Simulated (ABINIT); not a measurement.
Runs of ABINIT 10.8.3 (patched build) on YbP. The structure is cubic, space group Fm-3m (No. 225). Conventional cell: a = 5.551 Å, b = 5.551 Å, c = 5.551 Å, α = 90.00°, β = 90.00°, γ = 90.00°. Yb (site symmetry m-3m) is surrounded by 6 P at 2.78 Å. Around P (site symmetry m-3m) lie 6 Yb at 2.78 Å. 

```tsv
level	potentials or basis	k mesh	mesh quality	gap on the mesh (eV)	pressure (GPa)	moment (μB)
LDA	JTH PAW LDA v2.0	6 × 6 × 6	not flagged	none	(a)	0.00
PBEsol	JTH PAW PBE v2.0	3 × 3 × 3	coarse	none	0.6	0.00
LDA	JTH PAW LDA v2.0	5 × 5 × 5	coarse	none	(b)	0.00
PBE	JTH PAW PBE v2.0	6 × 6 × 6	not flagged	none	3.6	0.00
PBEsol	JTH PAW PBE v2.0	5 × 5 × 5	coarse	none	0.2	0.00
```

Alike in all rows: task single point; spin collinear, ferromagnetic start; cell as given; cutoff (eV) 680; smearing fermi-dirac 0.05 eV.

Question: Fill in the values left out.

Answer: (a) -2.6; (b) -2.3.

Caveats: some runs use coarse meshes; small starting moments can end in a higher magnetic state in this program; spin-orbit coupling is left out, which moves the levels of the heavy elements; without U or exact exchange the f levels are misplaced, which can close gaps and shift moments and volumes; the PAW data sets were made with another functional, which shifts forces and pressure a little (some runs).

A k mesh can miss the band edges, and the runs leave out spin-orbit coupling on Yb.

A gap of «none» marks a metal or a gap under the smearing width.

Wall-clock times with 2 atoms in the input: LDA single point (2 runs), 77 to 97 s each; PBEsol single point (2 runs), 67 s to 2.1 min each; PBE single point, 2.2 min. They ran on one thread of Arm Neoverse V1. Launch command: `abinit run.abi > log 2>&1`. Each time covers all that its run computed. The hosts were shared with other jobs.
